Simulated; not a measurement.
CuAgO$_{2}$ (C2/m): electronic heat capacity and spin susceptibility from the density of states

Computed with an electronic-structure code, DFT PBE+U, scalar-relativistic, plane waves, PAW.

Cutoff 420 eV; k points 16×16×8 on the computed 4-atom cell (Γ-centred); Gaussian smearing, width 0.10 eV; U_eff Cu 4.00 eV on the d shells (Löwdin-orthogonalised atomic orbitals); no spin polarisation.

Relaxed cell: C2/m, a = 6.622 Å, b = 2.840 Å, c = 5.971 Å, α = 90.00°, β = 112.12°, γ = 90.00°, 4 atoms in the primitive cell. Whether it is the stable form of this composition wasn't checked.

The density of states at the Fermi level is 1.537 states/eV in the cell of 4 atoms (1 formula unit; both spins, tetrahedra on a 24×24×12 mesh).

Task: What Sommerfeld coefficient and Pauli susceptibility does this give?

Result: Per formula unit N(E_F) = 1.537 states/eV. γ = (π²/3) k_B² N(E_F) N_A = 2.357 mJ/(mol K²) per state/eV, so γ = 3.6 mJ/(mol K²), a mole of formula units. χ_P = μ_B² N(E_F) N_A = 3.23×10⁻⁵ emu/mol per state/eV gives 5.0×10⁻⁵ emu/mol. This is the bare band result: a measured γ of the same phase is as a rule larger by a factor 1 + λ from phonons and spin fluctuations, the spin part of χ is larger by the Stoner factor, and a measured χ also holds orbital and core terms. N(E_F) at one energy is sensitive to the mesh where the density of states has sharp peaks.

Spin polarisation was left out, and a magnetic state may lie lower.

A ferromagnetic start lost its moments in a first run, so spin was left out; other magnetic orders weren't tried.

Time and hardware: the PBE+U single point behind this (4 atoms in its input) took 2.1 min on one thread (processor not recorded). The program was a development build.
